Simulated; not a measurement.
## AlNi$_{2}$ (P-3m1): electronic heat capacity and spin susceptibility from the density of states

Theory: DFT PBE, scalar-relativistic, plane waves, PAW.

Cutoff 420 eV; k points 12×12×8 on the computed 6-atom cell (Γ-centred); Gaussian smearing, width 0.10 eV; no spin polarisation.

Relaxed cell: P-3m1, a = 4.024 Å, b = 4.024 Å, c = 4.971 Å, α = 90.00°, β = 90.00°, γ = 120.00°, 6 atoms in the primitive cell. Whether it is the stable form of this composition wasn't checked.

The density of states at the Fermi level is 2.832 states/eV in the cell of 6 atoms (2 formula units; both spins, tetrahedra on a 18×18×12 mesh).

Problem. What Sommerfeld coefficient and Pauli susceptibility does this give?

Solution. Per formula unit N(E_F) = 1.416 states/eV. γ = (π²/3) k_B² N(E_F) N_A = 2.357 mJ/(mol K²) per state/eV, so γ = 3.3 mJ/(mol K²), a mole of formula units. χ_P = μ_B² N(E_F) N_A = 3.23×10⁻⁵ emu/mol per state/eV gives 4.6×10⁻⁵ emu/mol. This is the bare band result: a measured γ of the same phase is as a rule larger by a factor 1 + λ from phonons and spin fluctuations, the spin part of χ is larger by the Stoner factor, and a measured χ also holds orbital and core terms. N(E_F) at one energy is sensitive to the mesh where the density of states has sharp peaks.

A ferromagnetic start lost its moments in a first run, so spin was left out; other magnetic orders weren't tried.

A run of the PBE single point behind this (6 atoms in its input) took 2.4 min of wall time on one thread of AMD EPYC 7R43 (Zen 3), with a peak memory of 1 GiB. The command was `dft run input.yaml --threads 1 --pin off --max-ram 2560MiB --backend cpu --events-out ev --progress --plain --runs-dir out`. The host was shared, so the time is rough. The program was a development build.
